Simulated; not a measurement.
## ThN

```yaml
crystal:
  lattice:
    - [0.00000, 2.57500, 2.57500]
    - [2.57500, 0.00000, 2.57500]
    - [2.57500, 2.57500, 0.00000]
  atoms:
    - { symbol: Th, position: [0.50000, 0.50000, 0.50000] }
    - { symbol: N, position: [0.00000, 0.00000, 0.00000] }
```

Atoms are numbered in the order listed.

The cell is COD entry 1538279, as deposited and not checked against the literature; nothing was relaxed.

No spin–orbit coupling, which matters for the heavy atoms here.

Theory: DFT, PBE, all-electron LAPW, scalar-relativistic.

Settings: a Γ-centred 10×10×10 k mesh, Fermi–Dirac smearing of 0.03 eV, basis error target 0.5 meV/atom, no spin polarisation.

| Item | Value |
| --- | --- |
| Band gap | none: with an odd electron count and no spin polarisation the bands can't all be full, a metal in this set-up (spin order or a larger cell could open a gap) |
| Volume per atom | 115.2 bohr³ |

Give the computed value. Density of states at the Fermi level (0.2 eV bin).

1.10 states/eV per cell.

Predict this quantity. Pressure at this cell.

25.0 kbar.

Predict this quantity. Löwdin charges (with 0.03 e of the cell spilling out of the atomic basis, so their sizes and signs hang on that basis).

Th1 0.59, N2 -0.55 e.

Cost: the run behind this (2 atoms in its input) needed 25 s (wall time) on one thread (processor not recorded). The program was a development build.
